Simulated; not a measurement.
# How the vibrations of CuPd change with volume

Method: DFT LDA, scalar-relativistic, plane waves, PAW. Settings: 420 eV plane-wave cutoff, Γ-centred 14×14×14 mesh, Fermi-Dirac smearing of 0.15 eV. No spin polarisation. Phonons by linear response, acoustic sum rule imposed.

Relaxed structure:
```xyz
2
Lattice="2.9304 0.0000 0.0000 0.0000 2.9304 0.0000 0.0000 0.0000 2.9304" Properties=species:S:1:pos:R:3 pbc="T T T"
Cu    0.0000    0.0000    0.0000
Pd    1.4652    1.4652    1.4652
```

In a metal, frequencies depend on the k mesh and the smearing, soft modes most.

Cells at 0.98 and 1.02 times the equilibrium volume were relaxed in shape and atoms as far as symmetry leaves them free; γ = −d ln ν / d ln V, modes matched by rank.

(1) Give the optical frequencies at Γ (cm⁻¹) at the three volumes and the mode Grüneisen parameters.

(2) What pressures hold the two strained cells, and what bulk modulus follows?

## Answers

(1)
| 0.98 V | V | 1.02 V | γ | degeneracy |
| --- | --- | --- | --- | --- |
| 242 | 232 | 222 | 2.18 | 3 |

(2) 4.40 GPa at 0.98 V and -3.87 GPa at 1.02 V, so B = −dP/d ln V ≈ 207 GPa.

Wall-clock times, where recorded: LDA single point (2 runs, 2 atoms), 3.3 to 4 s each; LDA cell relaxation (2 atoms), 12 s; LDA phonon run (3 runs), 44 to 48 s each. They ran on one thread of Arm Neoverse V1. Each time covers all that its run computed. The hosts were shared, so the times are rough. The program was a development build.
